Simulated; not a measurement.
# A vibration from a frozen displacement in SrIn₂

All numbers below come from DFT PBEsol, scalar-relativistic, plane waves, PAW. Cutoff 420 eV, Γ-centred 12×12×6 k-points, Gaussian smearing of 0.15 eV. No spin polarisation. Energies are free energies at this smearing, counted from the undisturbed cell; pressure is positive in compression.

The undisturbed cell (relaxed at this level; it needn't be the usual structure):

```
Sr In
1.0
     4.99696    0.00000    0.00000
    -2.49848    4.32750    0.00000
     0.00000    0.00000    7.95063
Sr In
2 4
Direct
  0.00000 0.00000 0.75000
  0.00000 0.00000 0.25000
  0.33333 0.66667 0.95418
  0.66667 0.33333 0.45418
  0.33333 0.66667 0.54582
  0.66667 0.33333 0.04582
```

Atom 1 (Sr) is moved by x along the Cartesian unit vector (0.707, 0.707, 0.000); the cell and all other atoms stay fixed. The cell's volume is 171.93 Å³; the moved atoms weigh 87.620 u together and the others 546.892 u.

| x (Å) | ΔE (meV/cell) | total force on the moved atoms along the move (eV/Å) | pressure (GPa) |
| --- | --- | --- | --- |
| -0.1000 | 20.07 | 0.4088 | 0.0589 |
| -0.0333 | 2.17 | 0.1312 | 0.0125 |
| 0.0000 | 0.00 | 0.0000 | 0.0068 |
| 0.0667 | 8.44 | -0.2505 | 0.0290 |

Problem. What frequency belongs to this motion?

Solution. The force constant is k = −dF/dx = 3.879 eV/Å², from the parabola through x = -0.0333, 0 and 0.0667. In every cell the moved atoms swing against the rest, so the mass is μ = m₁m₂/(m₁ + m₂) = 75.521 u, and ν̃ = 521.5 cm⁻¹ × √(|k|/μ) = 118 cm⁻¹. The pattern needn't be a normal mode: ν̃² is then a weighted mean of the squared nonzero frequencies at the zone centre of this cell, so it lies between the lowest and the highest of them.

Problem. How far does the harmonic law reach?

Solution. At x = -0.100 Å, kx²/2 = 19.40 meV against the computed 20.07 meV (+3.5 %): the well is still close to harmonic there.

In a metal these slopes depend on the k mesh and the smearing.

Cost: 4 runs of about 8.2 core-minutes in all, on Arm Neoverse V2 (shared hosts).